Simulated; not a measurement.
# Ni3Sn2S2: forces, levels, charges and fields

One self-consistent run on Ni3Sn2S2 (a crystal from a database, its volume scaled a little), nothing relaxed, to see gap or metal, charges, bonding, and the stress on the cell.

Method: DFT, PBE, no spin polarisation, plane waves, PAW.

### Step 1. The structure

The structure is trigonal, space group R-3m (No. 166). The conventional cell has a = 5.509 Å, b = 5.509 Å, c = 13.288 Å, α = 90.00°, β = 90.00°, γ = 120.00°. Around Sn (site symmetry -3m) lie 6 Ni at 2.73 Å. Around S (site symmetry 3m) lie 3 Ni at 2.24 Å and 1 Sn at 2.86 Å. Sn (site symmetry -3m) is surrounded by 6 Ni at 2.75 Å and 2 S at 2.86 Å. Around Ni (site symmetry 2/m) lie 2 S at 2.24 Å.

Its coordinates follow in the input file.

The run starts from a saved solution of this cell (checkpoint.read), perhaps found on another mesh.

### Step 2. Self-consistent run

input.yaml

```yaml
crystal:
  lattice:
    - [5.45282202, 0.0, 0.0]
    - [2.67017752, 4.75430785, 0.0]
    - [2.67017752, 1.56282278, 4.49010228]
  atoms:
    - { symbol: Sn, position: [0.5, 0.5, 0.5] }
    - { symbol: S, position: [0.215, 0.215, 0.215] }
    - { symbol: S, position: [0.785, 0.785, 0.785] }
    - { symbol: Sn, position: [0.0, 0.0, 0.0] }
    - { symbol: Ni, position: [0.0, 0.5, 0.5] }
    - { symbol: Ni, position: [0.5, 0.0, 0.5] }
    - { symbol: Ni, position: [0.5, 0.5, 0.0] }
  symmetry: { tolerance: 0.0003 }
kpoints:
  mp_grid: { grid: [8, 8, 8], shift: [0, 0, 0] }
magnetization:
  spin_polarized: false
scf:
  occupations: { method: fermi_dirac }
  lower_state_search: "off"
  max_iter: 200
hamiltonian:
  pseudopotentials: { kind: paw }
  xc: pbe
basis:
  ecutwfc: 420
  fft_grid_basis: typed
output:
  forces: true
  stress: true
  eigenvalues: true
  bader: true
  populations: true
  elf: true
  write_potential: true
  volumetric_format: npy
  dos:
    e_range: [-12, 8]
    de: 0.05
    projected: { site_lists: { Ni: [Ni], S: [S], Sn: [Sn] } }
checkpoint:
  read: saved_state
```

Log, shortened:

```text
Warning: crystal.lattice misses the space group found at crystal.symmetry.tolerance 3.0e-4 in a digit that the deck types, which is why this is a warning: making the lattice exact moves one of its numbers by a whole unit of that number's last typed decimal, or more. The operation that it [...]
Warning: checkpoint.read: basis.xc_grid differs: saved 1, current 2 (points along each axis for each point of the dense box; where the key is left out runs that use forces, runs that use the stress, dielectric runs by a finite field, finite-displacement phonons, runs of [...]
Warning: RAYON_NUM_THREADS=1 ignored (pool sized by the plan → 1); use --threads N
[...]
Pseudopotentials: kind: paw
Pseudopotential: Sn, paw, valence charge 14, recommended cutoff 420 eV (normal), Sn.paw
Pseudopotential: S, paw, valence charge 6, recommended cutoff 420 eV (normal), S.paw
Pseudopotential: Ni, paw, valence charge 18, recommended cutoff 420 eV (normal), Ni.paw
Functional definition: PBE
[...]
Crystal: 7 atoms, lattice volume = 116.403 Å³
Basis set: ecut = 420 eV, 2253 PW (Γ), exchange–correlation on 80×80×80 points (8 copies of the dense FFT grid, shifted against one another)
Bands: 57, of which v1, the nominal top of the filled ones, is band 47 counted from 1 (46 counted from 0)
Symmetry: 12 space group operations
Space group: R-3m (ITA 166), of the structure as read, at distance tolerance 1.5e-3 Å
k-points: 65 of 512
[...]
SCF iter   1: F=—  HF=-31374.343927 eV  |F-HF|=—  |Δ(HF+E_count)|=         —  Δρ=3.37e-3  dr2=9.61e-3  ethr=1.54e-5  ⟨swp⟩=2.1  Hψ=21653  notcnv=0
[...]
SCF iter   7: F=-31374.343845 eV  HF=-31374.343845 eV  |F-HF|=6.00e-9  |Δ(HF+E_count)|=   2.04e-8  Δρ=3.32e-6  dr2=1.45e-8  ethr=1.06e-10  ⟨swp⟩=8.9  Hψ=24372  notcnv=0
[...]
SCF converged after 7 iterations
Free energy (F): -31374.343845 eV
[...]
E sigma→0 (E₀):  -31374.279256 eV
Entropy (-TS):   -0.129177 eV (-18.454 meV/atom)
Fermi energy:    12.814163 eV
[...]
--- Forces (eV/Å), atoms counted from 1 ---
  atom   1  Sn    -0.00000000    -0.00000000     0.00000000
  atom   2  S      0.79694216     0.46644162     0.33153835
  atom   3  S     -0.79694216    -0.46644162    -0.33153835
  atom   4  Sn    -0.00000000     0.00000000     0.00000000
  atom   5  Ni    -0.00000000     0.00000000    -0.00000000
  atom   6  Ni    -0.00000000    -0.00000000    -0.00000000
  atom   7  Ni     0.00000000     0.00000000    -0.00000000
[...]
--- Stress (GPa, compression-positive) ---
       -1.711973      -0.408924      -0.290656
       -0.408924      -1.252641      -0.170118
       -0.290656      -0.170118      -1.134219
  P = ⅓ Tr σ = -1.3663 GPa (-13.663 kbar)
--- Band table (eV; the first three rows and the last of 65) ---
[...]
--- Löwdin populations: 7 sites ---
  site symbol       q [e]
     0     Sn     14.0648
     1      S      6.3202
     2      S      6.3202
     3     Sn     14.0861
     4     Ni     17.5094
     5     Ni     17.5094
     6     Ni     17.5094
  spilling = 0.007238 (of n_electrons = 94.000000)
--- Bader charges: 7 sites ---
  site symbol  charge [e]  shift [e]
     0     Sn      0.6469     0.0008
     1      S     -0.7330     0.0000
     2      S     -0.7331     0.0000
     3     Sn      0.6525     0.0005
     4     Ni      0.0556     0.0004
     5     Ni      0.0556     0.0004
     6     Ni      0.0556     0.0004
  estimated error of the sums over rays = 5.6e-4 e
```

It took 1.8 min on 1 thread, shared host; peak memory 0.58 GiB.

### Step 3. How far from equilibrium

Sizes of the largest forces and where they point against the nearest neighbour:

| atom | force (eV/Å) | nearest | distance (Å) | direction |
| --- | --- | --- | --- | --- |
| S2 | 0.981 | Ni5 | 2.24 | (others are as near) |
| S3 | 0.981 | Ni5 | 2.24 | (others are as near) |

Principal stresses (compression positive): -2.07, -1.01, -1.01 GPa; their mean, the pressure, is -1.37 GPa.

### Step 4. Density of states

States per cell by energy window, from dos.tsv and pdos.tsv (tetrahedra; eV from the Fermi level):

| from | to | total | Ni s | Ni d | S p | Sn s | Sn p |
| --- | --- | --- | --- | --- | --- | --- | --- |
| -8.0 | -7.0 | 1.26 | 0.06 | 0.07 | 0.21 | 0.77 | 0.10 |
| -7.0 | -6.0 | 1.09 | 0.10 | 0.14 | 0.50 | 0.09 | 0.23 |
| -6.0 | -5.0 | 3.48 | 0.27 | 0.58 | 1.74 | 0.20 | 0.59 |
| -5.0 | -4.0 | 4.29 | 0.21 | 1.10 | 1.97 | 0.32 | 0.50 |
| -4.0 | -3.0 | 5.69 | 0.10 | 2.37 | 2.28 | 0.13 | 0.66 |
| -3.0 | -2.0 | 9.48 | 0.07 | 7.42 | 0.32 | 0.05 | 1.42 |
| -2.0 | -1.0 | 13.57 | 0.07 | 11.83 | 0.86 | 0.11 | 0.45 |
| -1.0 | 0.0 | 4.56 | 0.07 | 3.15 | 0.66 | 0.28 | 0.32 |
| 0.0 | 1.0 | 2.32 | 0.04 | 0.95 | 0.41 | 0.13 | 0.65 |
| 1.0 | 2.0 | 3.68 | 0.09 | 0.95 | 0.72 | 0.09 | 1.46 |
| 2.0 | 3.0 | 2.92 | 0.14 | 0.41 | 0.54 | 0.08 | 1.51 |
| 3.0 | 4.0 | 3.14 | 0.30 | 0.32 | 0.42 | 0.06 | 1.71 |
| 4.0 | 5.0 | 1.71 | 0.74 | 0.07 | 0.15 | 0.04 | 0.32 |

### Step 5. Charges

By element, from the tables in the log (a charge is positive for electrons lost): Löwdin charges also hold the electrons that the projection spills.

| element | atoms | Bader charge (e) | Bader volume (Å³) | Löwdin charge (e) |
| --- | --- | --- | --- | --- |
| Sn | 2 | +0.65 | 19.8 to 20.1 | -0.09 to -0.07 |
| S | 2 | -0.73 | 19.5 | -0.32 |
| Ni | 3 | +0.06 | 12.5 | +0.49 |

Löwdin charges rest on a small set of atomic orbitals that misses 0.7 % of the electrons, so they need not add up to the cell's charge and can differ from Bader's even in sign.

### Step 6. Fields in real space

Maps in the plane spanned by a and b at height 0.500 along c (axes of the input's cell), one cell: a runs left to right (17 points from zero), b bottom to top (17 points), 61° apart. Near the nuclei they are pseudo-fields.

Valence density. Ten steps from '0' (0.07 e/Å³) to '9' (47.80 e/Å³), finer at the low end (step k begins (100^(k/10) - 1)/99 of the way up):
```
00000013797310000
00000001355210000
00000000112100000
00000000000000000
00000011100000011
21000123321000123
63100135542100257
97310135764200159
99510024675310137
67520012455310013
23210001233210001
01100000011100000
00000000000000000
00000012110000000
00000125531000000
00000137973100000
00000026996200000
```

ELF. Ten even steps from '0' (0.00) to '9' (0.67):
```
10123323686324653
31012332344323665
52111344222223566
43212345532223334
23333444455432222
32344443345542233
53245430014552246
96325430001453248
98423541000345236
56422554100345423
33322455433444432
22222345544443333
44333222355432123
56653222224431112
35663234432332101
13564236863233210
01354235995324531
```

Atoms within 0.2 Å of the plane, in fractions of a and b: Sn at (0.50, 0.50), Ni at (0.00, 0.50), Ni at (0.50, 0.00).

Scans along the contacts give these minima of the density:

| contact | length (Å) | minimum at (fraction) | density (e/Å³) | ELF |
| --- | --- | --- | --- | --- |
| S2–Ni5 | 2.236 | 0.55 | 0.579 | 0.26 |
| Sn1–Ni5 | 2.726 | 0.53 | 0.275 | 0.33 |
| Sn4–S2 | 2.857 | 0.47 | 0.237 | 0.27 |

```
fraction  S2–Ni5  Sn1–Ni5  Sn4–S2
     0.2    1.02     4.29    3.82
     0.3    1.12     1.14   0.921
     0.4   0.828    0.417    0.31
     0.5   0.601    0.281   0.243
     0.6   0.681    0.336   0.392
     0.7    2.21    0.904   0.818
     0.8    10.6      5.7    1.21
```

(Smooth valence density in e/Å³ at fractions of each contact.)

### Step 7. What came out

| quantity | value |
| --- | --- |
| largest force | 0.981 eV/Å on S |
| pressure | -1.4 GPa |
| formation energy (elements from separate runs) | -0.37 eV/atom |
| character | metal |
| density of states, mean within 0.25 eV of the Fermi level | 4.3 per eV per cell |
| Bader charges | Sn +0.65, S -0.73, Ni +0.06 e |

**Reading.** It is a metal; within 0.25 eV of the Fermi level the density of states averages 4.3 per eV per cell, mostly Ni d (56 %), S p (18 %) and Sn p (12 %). Against the elements' reference phases (alpha-Sn (diamond), alpha-S8 (Fddd), Ni fcc; separate runs with the same functional) the formation energy is -0.37 eV per atom, so it is bound against them, though other compounds may compete. By Bader's partition Sn gives up most (+0.65 e) and S takes most (-0.73 e). The atoms are not at rest: the largest force, 0.98 eV/Å, acts on S.

Keep in mind: no spin polarisation, so a magnetic state may lie lower.
